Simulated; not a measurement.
# NaF: checking dH/dP = V

Method: DFT PBE, scalar-relativistic, plane waves, PAW. Run with 420 eV cutoff, 8×8×8 k-mesh, Gaussian smearing of 0.02 eV, no spin polarisation.

Reference structure (relaxed):

```
Na F
1.0
     0.00000    2.34999    2.34999
     2.34999    0.00000    2.34999
     2.34999    2.34999    0.00000
Na F
1 1
Direct
  0.00000 0.00000 0.00000
  0.50000 0.50000 0.50000
```

Cell and atoms were relaxed at each target pressure within the start's symmetry (Fm-3m), at zero temperature; other phases can be more stable under pressure. H = E + PV with P the target; E is the free energy at the smearing used, whose derivative the pressure is, per atom and counted from zero pressure. The mesh named is that at zero pressure; some other pressures ran on another.

| P (GPa) | V (Å³/atom) | E − E0 (meV) | H − H0 (meV) |
| --- | --- | --- | --- |
| 0 | 12.978 | 0.0 | 0.0 |
| 1 | 12.729 | 0.8 | 80.2 |
| 4 | 12.043 | 11.1 | 311.7 |
| 12 | 10.866 | 67.4 | 881.2 |
| 25 | 9.733 | 194.2 | 1712.8 |
| 50 | 8.511 | 470.3 | 3126.4 |
| 90 | 7.444 | 923.6 | 5104.9 |

Question: Thermodynamics gives dH/dP = V along a relaxed path. Integrate V over P by the trapezoid rule and compare with the computed enthalpies.

Answer: With 1 eV/Å³ = 160.22 GPa, each step adds the mean volume times ΔP / 160.22:
```
P (GPa)  ∫V dP (meV) H − H0 (meV) difference (meV)
      1         80.2          80.2               0.0
      4        312.1         311.7               0.4
     12        884.1         881.2               2.9
     25       1719.8        1712.8               6.9
     50       3143.1        3126.4              16.8
     90       5134.7        5104.9              29.8
```

V(P) curves upward, so the trapezoid rule runs high; integrating a smooth curve through the same points puts that excess at about 29.8 meV at 90 GPa, against the 29.8 meV found.

Question: At 90 GPa, how much of the enthalpy change is stored energy and how much is the PV term?

Answer: E rises by 924 meV/atom and PV is 90 × 7.444 / 160.22 = 4181 meV/atom, so PV makes 82 % of ΔH. So between rival structures at high pressure a small difference in volume can outweigh the difference in energy: 1 % of this volume is worth 41.8 meV/atom at this pressure.

Question: What bulk modulus do the lowest pressures give?

Answer: From the pressures that the runs reached, -0.99 GPa (13.294 Å³) and 0.94 GPa (12.729 Å³), B = −ΔP/Δln V = 1.93 / 0.0434 = 44 GPa, a mean over that range.

Question: The gap is 5.969 eV at -0.99 GPa and 6.192 eV at 0.94 GPa. What pressure coefficient and volume deformation potential follow?

Answer: dE_g/dP = 115.5 meV/GPa, and a_V = dE_g/d ln V = −B dE_g/dP = -5.14 eV. A gap that opens under pressure, with a_V of several eV below zero, is what an s-like antibonding conduction edge gives, since compression pushes it up. If the edges move to other points of the zone within the range, this is a mean of two slopes. Gaps are Kohn–Sham gaps over the whole zone.

Run times: 16 of the runs behind this (inputs of 2 atoms) took 0.55 to 10 s of wall time each (median 2.6 s), on 1 to 4 threads of Arm Neoverse V2 (where recorded). For example: PBE cell relaxation, 0.55 s on 4 threads. Launch command of the longest: `dft run input.yaml --threads 1 --pin off --max-ram 1331MiB --backend cpu --events-out ev --progress --plain --runs-dir out`. Some hosts were shared with other jobs. The program was a development build.
